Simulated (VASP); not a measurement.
RbAu:

```xyz
2
Lattice="4.1952 0.0000 0.0000 0.0000 4.1952 0.0000 0.0000 0.0000 4.1952" Properties=species:S:1:pos:R:3 pbc="T T T"
Rb    2.0976    2.0976    2.0976
Au    0.0000    0.0000    0.0000
```

* Program: VASP 6.6.1
* Task: relaxation of cell and atoms
* Functional: PBEsol
* Potentials or basis: VASP PAW PBE potentials, release 64 (Rb_sv, Au)
* Cutoff: 600 eV
* k mesh: 10 × 10 × 10
* Occupations: gaussian, width 0.01 eV
* Spin: no spin polarisation

At the start: pressure -1.5 GPa; volume 36.92 Å³/atom.

Where does the relaxation end?

Over 8 steps the energy falls by 21.7 meV/atom and the volume is 32.72 Å³/atom (-11.4 %); space group Pm-3m (No. 221, to 0.05 Å).

The path:
| step | energy change (eV) | largest force (eV/Å) | pressure (GPa) | volume (Å³) |
| --- | --- | --- | --- | --- |
| 1 | 0.0000 | 0.0000 | -1.46 | 73.84 |
| 2 | -0.0272 | 0.0000 | -0.98 | 70.31 |
| 3 | -0.0431 | 0.0000 | -0.17 | 66.09 |
| 4 | -0.0435 | 0.0000 | 0.02 | 65.29 |
| 5 | -0.0435 | 0.0000 | -0.04 | 65.45 |
| 6 | -0.0435 | 0.0000 | -0.03 | 65.45 |
| 7 | -0.0435 | 0.0000 | -0.03 | 65.45 |
| 8 | -0.0435 | 0.0000 | -0.02 | 65.45 |

Final structure:
```
CELL_PARAMETERS angstrom
4.02991 0.00000 0.00000
0.00000 4.02991 0.00000
0.00000 0.00000 4.02991
ATOMIC_POSITIONS crystal
Rb 0.50000 0.50000 0.50000
Au 0.00000 0.00000 0.00000
```

Caveat: the PAW data sets were made with another functional, which shifts forces and pressure a little.

Run time: the PBEsol cell relaxation behind this (2 atoms in its input) took 76 s on one MPI rank of Intel Xeon 6975P-C (Granite Rapids). Command: `mpirun -np 1 vasp_std > vasp.out`. The host was shared with other jobs.
